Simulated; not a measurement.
Mo2N:

```
Mo N
1.0
    -2.10000    2.10000    4.00000
     2.10000   -2.10000    4.00000
     2.10000    2.10000   -4.00000
Mo N
4 2
Cartesian
  0.0000 0.0000 5.9360
  2.1000 0.0000 3.9360
  2.1000 0.0000 0.0640
  0.0000 0.0000 2.0640
  0.0000 2.1000 2.0000
  0.0000 0.0000 0.0000
```

Base run:

```yaml
Program: an electronic-structure code
Functional: PBE
Potentials_or_basis: PseudoDojo standard (PBE files)
Cutoff: 1143 eV
Density_cutoff: 4572 eV
k_mesh: 9 × 9 × 9
Occupations: fermi-dirac, width 0.05 eV
Spin: no spin polarisation
```

Its results: band gap on the k mesh none (metal or under the smearing width); pressure 11.1 GPa; largest force 0.407 eV/Å.

Problem. The run is repeated on the same cell with these changes: potentials or basis from PseudoDojo standard (PBE files) to built-in PAW; cutoff from 1143 eV to 420 eV (not typed: the program's choice for these potentials). What comes out?

Solution. Band gap on the k mesh none (metal or under the smearing width); pressure 10.6 GPa; largest force 0.383 eV/Å.

Timing: of two timed runs behind this (PBE band structure; inputs of 6 atoms), the shorter needed 19 s of wall time and the longer 52 s, on 2 threads of Arm Neoverse V1. The hosts were shared, so the times are rough. The program was a development build.
